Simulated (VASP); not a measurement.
Cu3Sn:

```xyz
4
Lattice="0.0000 3.0830 3.0830 3.0830 0.0000 3.0830 3.0830 3.0830 0.0000" Properties=species:S:1:pos:R:3 pbc="T T T"
Sn    0.0000    0.0000    0.0000
Cu    1.5415    1.5415    1.5415
Cu    4.6245    4.6245    4.6245
Cu    3.0830    3.0830    3.0830
```

The cell comes from a database or a generator and needn't be the stable form of this composition.

* Program: VASP 6.6.1
* Task: single point
* Functional: PBEsol
* Potentials or basis: VASP PAW PBE potentials, release 64 (Sn_d, Cu)
* Cutoff: 520 eV
* k mesh: 8 × 8 × 8
* Occupations: fermi-dirac, width 0.05 eV
* Spin: no spin polarisation

On this cell: pressure -5.7 GPa; largest force zero by symmetry; band gap on the k mesh none (metal or under the smearing width).

The same run follows on a disturbed copy (atoms moved at random, drawn with an rms of 0.05 Å):

```
Sn Cu
1.0
     0.00000    3.08303    3.08303
     3.08303    0.00000    3.08303
     3.08303    3.08303    0.00000
Sn Cu
1 3
Direct
  0.00464 0.98520 0.01390
  0.26398 0.23585 0.25212
  0.75773 0.75408 0.73869
  0.49784 0.49050 0.49727
```

Task: What changes?

Result: The energy (extrapolated to zero smearing) moves by +5.5 meV/atom; pressure -5.5 GPa; largest force 0.447 eV/Å; band gap on the k mesh none (metal or under the smearing width).

Forces on the atoms (eV/Å):
```
Sn  -0.220 -0.250  0.297
Cu   0.077 -0.015 -0.133
Cu   0.106  0.188 -0.254
Cu   0.036  0.077  0.090
```

Stress tensor (GPa, compression positive):
```
-5.41  0.35 -0.54
 0.35 -5.40  0.00
-0.54  0.00 -5.54
```

Caveats: the PAW data sets were made with another functional, which shifts forces and pressure a little.

Cost: of two timed runs behind this (PBEsol single point; inputs of 4 atoms), the shorter took 25 s of wall time and the longer 3.6 min, on one MPI rank of Intel Xeon 6975P-C (Granite Rapids). Launch command: `mpirun -np 1 vasp_std > vasp.out`. The hosts were shared with other jobs, which can slow a run.
